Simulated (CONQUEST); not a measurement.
HgS under changes of volume

One of the cells (25.047 Å³/atom); the others are scaled copies at fixed shape and fractional positions:

```
Hg S
1.0
     4.13778    0.00000    0.00000
     0.00000    4.13778    0.00000
     0.00000    0.00000    5.85170
Hg S
2 2
Cartesian
  0.0000 0.0000 0.0000
  2.0689 2.0689 2.9259
  0.0000 2.0689 1.4629
  2.0689 0.0000 4.3888
```

Measurements of this composition are mostly on another form, of space group No. 152.

* Program: CONQUEST 1.3
* Functional: PBE
* Potentials or basis: PseudoDojo NC PBE, SZ, grid of 40 × 40 × 60 points
* k mesh: 7 × 7 × 5
* Occupations: fermi-dirac, width 0.05 eV
* Spin: no spin polarisation

| volume (Å³/atom) | energy over the lowest point (meV/atom) | pressure (GPa) |
| --- | --- | --- |
| 23.544 | ? | ? |
| 24.045 | 253.51 | 21.8 |
| 24.546 | 189.38 | 19.3 |
| 25.047 | 132.80 | 17.0 |
| 25.548 | 82.92 | 15.0 |
| 26.049 | 38.81 | 13.2 |
| 26.550 | 0.00 | 11.6 |

**Question.** What does the run at 23.544 Å³/atom give?

**Answer.** Energy over the lowest point 325.60 meV/atom; pressure 24.4 GPa.

Worked out: A Birch-Murnaghan fit of order 3 (a polynomial in V^(-2/3)) to the other rows has no minimum within the range. It gives 326.17 meV/atom at 23.544 Å³/atom, against the run's 325.60, and -dE/dV = 24.7 GPa, against 24.4.

Energies are extrapolated to zero smearing.

Caveats: the atomic basis is small; the basis of atomic orbitals isn't converged, which shifts pressures, moduli and gaps.

Time and hardware: 7 timed runs behind this (PBE equation of state) needed 8.7 to 9.4 s of wall time each (median 8.8 s), on one thread of Intel Xeon Platinum 8488C (Sapphire Rapids). Launch command: `Conquest`. The hosts were shared, so the times are rough.
